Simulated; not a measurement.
# ³³S nuclear quadrupole resonance in SiS2

Cell: a Materials Project structure (computed, not necessarily an observed phase), taken as it stands.

Space group P2_1/c (No. 14); a = 6.4240, b = 7.9469, c = 5.8796 Å, β = 104.07°.

```csv
site,Wyckoff,site symmetry,x,y,z
Si,4e,1,0.1166,0.3645,0.6126
S5,4e,1,0.2214,0.6032,0.5144
S9,4e,1,0.2423,0.1464,0.4842
```

One atom of each set is listed.

Level of theory: DFT, PBE, plane waves and PAW, scalar-relativistic, 420 eV cutoff, Γ-centred 5×4×5 k-points, Fermi–Dirac smearing 0.02 eV.

³³S: I = 3/2, Q = -69.40 mb (year-2017 value). Static lattice, zero field.

(1) Predict the zero-field ³³S lines of each site.

Answers

(1) For I = 3/2 there is one line, ν = (|C_Q|/2)(1 + η²/3)^½.

```
site  atoms  V_zz (10²¹ V/m²)  C_Q (MHz)     η  line frequencies (MHz)
  S5      4            -12.97       21.8  0.66                    11.7
  S9      4            -13.77       23.1  0.76                    12.6
```

At S5 V_zz stands upright on the plane of its two bonds (within 1°).

The largest force is 0.3 eV/Å, so the atoms aren't at the calculated equilibrium and relaxing them would move these values.

Time and hardware: a run of the calculation behind this (12 atoms in its input) took 19 s of wall time on one thread of Intel Xeon 6975P-C (Granite Rapids). Launch command: `dft run input.yaml --threads 1 --pin off --max-ram 2560MiB --backend cpu --events-out ev --progress --plain --runs-dir out`. The host was shared with other jobs. The program was a development build.
